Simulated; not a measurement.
## Barrier of one jump, Cu in BP

Method: DFT PBE, scalar-relativistic, plane waves, PAW. Run with 420 eV cutoff, 2×2×2 k-mesh, shifted by half a step, Gaussian smearing of 0.02 eV, no spin polarisation.

In a supercell of 32 host sites, interstitial Cu hops to an equivalent place, moving 2.65 Å between the relaxed ends. Climbing-image nudged elastic band at fixed cell with images 0 (start) to 6 (end), the path measured over all atoms, converged to 0.05 eV/Å; the order of the saddle wasn't checked, and the small cell leaves errors of about a tenth of an eV.

A cell with an odd number of electrons and no spin polarisation is a metal by construction and may be lower with spin.

Start:

```
CELL_PARAMETERS angstrom
-4.79962 2.77106 -5.30562
4.79962 -2.77106 -5.30562
-3.19974 -5.54212 5.30562
ATOMIC_POSITIONS crystal
B 0.17135 0.83321 0.50716
B 0.66419 0.32604 0.49284
B 0.29496 0.46178 0.25125
B 0.79088 0.95709 0.25213
B 0.41150 0.08903 0.00000
B 0.91709 0.58176 0.00000
B 0.04371 0.21053 0.74875
B 0.53873 0.70495 0.74786
B 0.58167 0.91500 0.49793
B 0.08374 0.41707 0.50207
B 0.70817 0.54175 0.25015
B 0.21799 0.04527 0.25875
B 0.83144 0.17647 0.00001
B 0.33626 0.66358 0.00000
B 0.45803 0.29161 0.74987
B 0.95925 0.78652 0.74127
P 0.97903 0.64270 0.49659
P 0.48245 0.14612 0.50343
P 0.11099 0.28279 0.25870
P 0.60407 0.76942 0.25055
P 0.23735 0.89376 0.00001
P 0.72574 0.40014 0.00001
P 0.85230 0.02410 0.74132
P 0.35352 0.51887 0.74945
P 0.39763 0.72929 0.50143
P 0.89620 0.22786 0.49856
P 0.52100 0.35541 0.25011
P 0.02417 0.85100 0.25824
P 0.63656 0.97954 0.00000
P 0.14697 0.47853 0.00000
P 0.27089 0.10531 0.74990
P 0.76593 0.59276 0.74176
Cu 0.92971 0.93147 0.00001
```

Atom 33 jumps to (-0.008, 0.005, -12.527) Å.

Question: Give the energy along the band and the structure at its top.

Answer:
```tsv
image	path (Å)	E − E(0) (eV)	Cu x (Å)	Cu y (Å)	Cu z (Å)	force on Cu (eV/Å)
0	0.00	0.000	0.008	-0.005	-9.875	0.00
1	0.48	0.177	0.009	-0.005	-10.319	0.60
2	0.96	0.586	0.002	-0.001	-10.775	0.96
3	1.44	0.868	0.001	0.000	-11.243	0.01
4	1.89	0.666	-0.001	0.001	-11.684	0.79
5	2.34	0.217	-0.004	0.002	-12.115	0.85
6	2.80	0.000	-0.008	0.005	-12.527	0.00
```

Barrier 0.87 eV. Image 3:
```
CELL_PARAMETERS angstrom
-4.79962 2.77106 -5.30562
4.79962 -2.77106 -5.30562
-3.19974 -5.54212 5.30562
ATOMIC_POSITIONS crystal
B 0.16591 0.83376 0.50045
B 0.66546 0.33331 0.49955
B 0.29407 0.46232 0.25481
B 0.79303 0.95940 0.24935
B 0.41996 0.08198 0.00000
B 0.91768 0.58626 0.00000
B 0.03926 0.20751 0.74519
B 0.54367 0.71005 0.75065
B 0.56780 0.91070 0.48358
B 0.08423 0.42713 0.51642
B 0.70894 0.54098 0.25082
B 0.21374 0.04249 0.26157
B 0.82507 0.17525 0.00000
B 0.34197 0.64929 0.00000
B 0.45812 0.29016 0.74918
B 0.95217 0.78092 0.73843
P 0.97806 0.64717 0.49887
P 0.47918 0.14829 0.50113
P 0.11227 0.29993 0.28037
P 0.60717 0.76795 0.24846
P 0.25140 0.87700 0.00000
P 0.72692 0.40110 0.00000
P 0.83190 0.01956 0.71963
P 0.35871 0.51949 0.75154
P 0.39514 0.73109 0.50103
P 0.89411 0.23006 0.49897
P 0.52101 0.35368 0.25072
P 0.02181 0.85479 0.25186
P 0.64933 0.98041 0.00000
P 0.14427 0.47458 0.00000
P 0.27029 0.10296 0.74928
P 0.76994 0.60292 0.74814
Cu 0.05945 0.05958 0.00000
```

Time and hardware: a run of the PBE path search behind this (33 atoms in its input) took 4.9 min of wall time on 4 threads of Arm Neoverse V1, with a peak memory of 2 GiB. Launch command: `dft run input.yaml --threads 4 --pin off --max-ram 10240MiB --backend cpu --events-out ev --progress --plain --runs-dir out`. The machine was shared with other jobs. The program was a development build.
